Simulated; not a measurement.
Crystal: PtS.

```xyz
4
Lattice="3.4945 0.0000 0.0000 0.0000 3.4945 0.0000 0.0000 0.0000 6.1163" Properties=species:S:1:pos:R:3 pbc="T T T"
Pt    0.0000    1.7472    0.0000
Pt    1.7472    0.0000    3.0581
S     0.0000    0.0000    1.5291
S     0.0000    0.0000    4.5872
```

The cell comes from a database or a generator and needn't be the stable form of this composition.

* Program: an electronic-structure code
* Task: relaxation of cell and atoms
* Functional: revPBE
* Potentials or basis: built-in PAW
* Cutoff: 420 eV (not typed: the program's choice for these potentials)
* k mesh: 8 × 8 × 5
* Occupations: fermi-dirac, width 0.05 eV
* Spin: no spin polarisation

At the start: volume 18.67 Å³/atom.

Task: Where does the relaxation end?

Result: It ends after 5 steps and the volume is 19.37 Å³/atom (+3.7 %); space group P4_2/mmc (No. 131, to 0.05 Å).

Step by step:
```csv
step,energy change (eV),largest force (eV/Å),volume (Å³)
1,0.0000,0.0000,74.69
2,-0.0375,0.0000,77.71
3,-0.0385,0.0000,77.50
4,-0.0385,0.0000,77.49
5,-0.0393,0.0000,77.49
```

Final structure:
```yaml
crystal:
  lattice:
    - [3.55724, 0.00000, 0.00000]
    - [0.00000, 3.55724, 0.00000]
    - [0.00000, 0.00000, 6.12339]
  atoms:
    - { symbol: Pt, position: [0.00000, 0.50000, 0.00000] }
    - { symbol: Pt, position: [0.50000, 0.00000, 0.50000] }
    - { symbol: S, position: [0.00000, 0.00000, 0.25000] }
    - { symbol: S, position: [0.00000, 0.00000, 0.75000] }
```

Caveat: the plane-wave basis is chosen anew once the cell has moved, so the energies of steps on either side of that aren't comparable; the PAW data sets come from PBE, with cores solved anew for the run's functional, which leaves a small shift of forces and pressure.

Run time: a run of the revPBE cell relaxation behind this (4 atoms in its input) took 16 s of wall time on one thread of Intel Xeon at 2.3 GHz, with a peak memory of 0.41 GiB. Launch command: `dft run input.yaml --threads 1 --pin off --max-ram 3584MiB --backend cpu --events-out ev --progress --plain --runs-dir out`. The host was shared, and the program was a development build.
